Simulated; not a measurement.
## 175Lu NMR of the central transition in LuPO4

Cell: a COD entry (listed for 673 K), taken as it stands.

Space group I4_1/amd:1 (No. 141); a = 6.8050, c = 5.9725 Å.

| site | Wyckoff | site symmetry | x | y | z |
| --- | --- | --- | --- | --- | --- |
| Lu | 4a | -4m2 | 0.0000 | 0.5000 | 0.2500 |
| P | 4b | -4m2 | 0.0000 | 0.0000 | 0.5000 |
| O | 16h | .m. | 0.0000 | 0.1775 | 0.3424 |

One atom of each set is listed; the run and its k-mesh use a cell of 12 atoms with edges of 5.66, 5.66, 5.66 Å.

Method: Kohn–Sham DFT, PBE, plane waves and PAW, scalar-relativistic, 420 eV cutoff, Γ-centred 5×5×5 k-points, Fermi–Dirac smearing 0.02 eV.

175Lu has I = 7/2 and Q = 3490 mb (Pyykkö 2018); at 11.7 T its Larmor frequency is ν₀ = 56.9 MHz (from the bare nuclear moment; shielding lowers the observed one by a per cent or two). Only the quadrupole interaction is simulated: positions count from each site's isotropic chemical shift, and shift anisotropy, dipolar and J coupling are left out.

Question: What does the 175Lu spectrum (static powder) show for each site?

Answer: 

```json
{"site": "Lu", "first shell": "8 O at 2.26–2.38 Å", "C_Q (MHz)": "-145", "η": "0.00", "P_Q (MHz)": "145", "δ_QIS (ppm)": "-16665", "breadth (kHz)": "4937"}
```

δ_QIS = −(ν_Q²/30ν₀²)[I(I+1) − 3/4](1 + η²/3) × 10⁶ ppm with ν_Q = 3|C_Q|/[2I(2I−1)]; it falls as 1/B₀² in ppm, and the breadth as 1/B₀ in kHz.

An axis of threefold or higher order runs through Lu, so V_zz lies along it and η is zero.

With ν_Q/ν₀ up to 0.18, terms beyond second order are no longer negligible.

At this cell the PBE pressure is 6 GPa, so with PBE the cell would grow if it were relaxed. The largest force is 1.1 eV/Å, so the atoms aren't at the calculated equilibrium and relaxing them would move these values. Without spin–orbit coupling the gradients at and beside Lu can be off by some per cent, at some sites by more.

The run took 21 s of wall time (21 s of CPU time) and 0.54 GiB at its peak, on 1 thread of Arm Neoverse V1 (aarch64; 8 cores open to the job, memory cap 2.5 GiB, no GPU), a shared host with a load of 0.5 a core.
